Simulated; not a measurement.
**Zone-centre phonons of RbBr at 14 GPa: input and output**

The calculation used DFT PBEsol, scalar-relativistic, plane waves, PAW.

It can be run as:
```bash
dft run input.yaml --threads 1 --pin off --backend cpu --events-out ev --progress --plain --runs-dir out  # memory cap (--max-ram) not shown
```

Input (bare energies are in eV):
```yaml
crystal:
  lattice:
    - [3.6326607352, 0.0, 0.0]
    - [0.0, 3.6326607352, 0.0]
    - [0.0, 0.0, 3.6326607352]
  atoms:
    - { symbol: Rb, position: [0.0, 0.0, 0.0] }
    - { symbol: Br, position: [0.5, 0.5, 0.5] }
basis:
  ecutwfc: 420
kpoints:
  mp_grid: { grid: [6, 6, 6] }
hamiltonian:
  xc: pbesol
scf:
  occupations: { method: fixed }
output:
  eigenvalues: true
phonons:
  method: dfpt
  dielectric: true
  rigid_motions: translations
  eigenvectors: true
```

Results section of the output:
```
--- Phonons (Γ-DFPT): 2 representative perturbations + reference, on 40 of 216 k-points (Σ response iterations 5) ---
  k mesh reduced under 8 symmetry operations, with k and −k counted as one. Each operation leaves every solved perturbation unchanged. A smaller set is not considered because the run solves the response ...
  ASR residual: 8.292e-5 → 0.000e0 eV/Å²; symmetrization residual: 3.259e-6 eV/Å²
  ASR residual per site (eV/Å²): 8.29e-5 2.39e-6
  Γ frequencies (cm⁻¹): 0.00 0.00 0.00 163.94 163.94 163.94
  ε∞ (high-frequency dielectric tensor):
        3.730992     0.000000     0.000000
        0.000000     3.730992     0.000000
        0.000000     0.000000     3.730992
  ε⁰ (static dielectric tensor: ions relaxed, cell fixed):
        5.091442    -0.000000     0.000000
       -0.000000     5.091442     0.000000
        0.000000     0.000000     5.091442
  ε⁰ − ε∞ (ionic part):
        1.360450    -0.000000     0.000000
       -0.000000     1.360450     0.000000
        0.000000     0.000000     1.360450
  softest optical mode at Γ: 163.94 cm⁻¹; the repairs (sum rule, projections) moved no ω² at Γ by more than (0.57 cm⁻¹)²
  Born effective charges Z* (e; rows j = field, columns β = displacement):
    site 0:
         1.21288    0.00000    0.00000
        -0.00000    1.21288    0.00000
         0.00000    0.00000    1.21288
    site 1:
        -1.21288   -0.00000    0.00000
         0.00000   -1.21288    0.00000
         0.00000    0.00000   -1.21288
  Z* charge neutrality: 2.991e-3 e pre-enforcement
  solved inside a basis spanned on kpoints, on 8×8×8 k-points, its susceptibility summed on 10×10×10: ε∞ is read to err by 1.0e-2, Z* by 1.2e-2 e (field_mesh: kpoints solves on kpoints); Z* is corrected for ...
  optical modes at Γ without the LO–TO term, one row a degenerate level:
      ω (cm⁻¹) modes IR ((D/Å)²/amu)
        163.94      3             2.4655
  optical modes at Γ + LO–TO along q̂ = [1.0000, 0.0000, 0.0000]:
      ω (cm⁻¹) modes IR ((D/Å)²/amu)
        163.94      2             1.6437
        191.51      1             0.8218
  optical modes at Γ + LO–TO along q̂ = [0.0000, 1.0000, 0.0000]:
      ω (cm⁻¹) modes IR ((D/Å)²/amu)
        163.94      2             1.6437
        191.51      1             0.8218
  optical modes at Γ + LO–TO along q̂ = [0.0000, 0.0000, 1.0000]:
      ω (cm⁻¹) modes IR ((D/Å)²/amu)
        163.94      2             1.6437
        191.51      1             0.8218
```

Other phases may be more stable at this pressure. The run warned that the force constants aren't converged on this k mesh, so the frequencies and all that is formed from them are rough.

This CsCl-type form isn't the usual stable structure of the compound at low pressure.

The PBEsol phonon run behind this needed 16 s (wall time) on one thread (processor not recorded). The program was a development build.
